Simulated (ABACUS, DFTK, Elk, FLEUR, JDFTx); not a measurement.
**Equation of state of NaF under PBEsol**

Symmetry: Fm-3m, No. 225, cubic system. Conventional cell: a = 4.640 Å, b = 4.640 Å, c = 4.640 Å, α = 90.00°, β = 90.00°, γ = 90.00°. Around Na (site symmetry m-3m) lie 6 F at 2.32 Å. Around F (site symmetry m-3m) lie 6 Na at 2.32 Å.

The cell was scaled at fixed shape and fractions and run with DFTK, PseudoDojo SR PBEsol 0.4.1 standard (PBEsol), cutoff 1197 eV; PBEsol, k mesh 10 × 10 × 10 on the cell of 2 atoms, fermi-dirac occupations of 0.05 eV, no spin polarisation, no spin-orbit coupling. Energies are those that the program minimises, any entropy of the smearing included.

| V (Å³/atom) | energy over the lowest row (meV/atom) |
| --- | --- |
| 11.7379 | 5.648 |
| 11.9877 | ? |
| 12.2374 | 0.181 |
| 12.4872 | 0.000 |
| 12.7369 | 1.280 |
| 12.9867 | 3.865 |
| 13.2364 | 7.615 |

Task: Fit the third-order Birch-Murnaghan form, give V0, B0 and B′, and predict the energy left open.

Result: With y = (V0/V)^(2/3), E = E0 + (9 V0 B0/16) [(y - 1)³ B′ + (y - 1)² (6 - 4y)]. Least squares through the rows shown give V0 = 12.3906 Å³/atom, E0 = -0.112 meV, B0 = 48.52 GPa (1 eV/Å³ = 160.218 GPa) and B′ = 4.61, with a largest miss of 0.001 meV. At V = 11.9877 the form with these constants gives 1.998 meV; the run gave 1.997 meV an atom. Other set-ups at this level, from all their volumes (Å³/atom, GPa): ABACUS, PseudoDojo NC SR 0.4.1 PBEsol standard, plane waves: V0 12.389, B0 48.51; Elk, all-electron APW+lo, large basis: V0 12.405, B0 48.49; FLEUR, all-electron, FLAPW: V0 12.400, B0 48.53; JDFTx, PseudoDojo-SR-PBEsol-0.4.1-standard with smoothed tails: V0 12.390, B0 48.53.

Wall times with 2 atoms in the input, where recorded: PBEsol single point in Elk, 2.7 min on 4 threads of AMD EPYC 7R43 (Zen 3). Each time covers all that its run computed. The hosts were shared with other jobs.
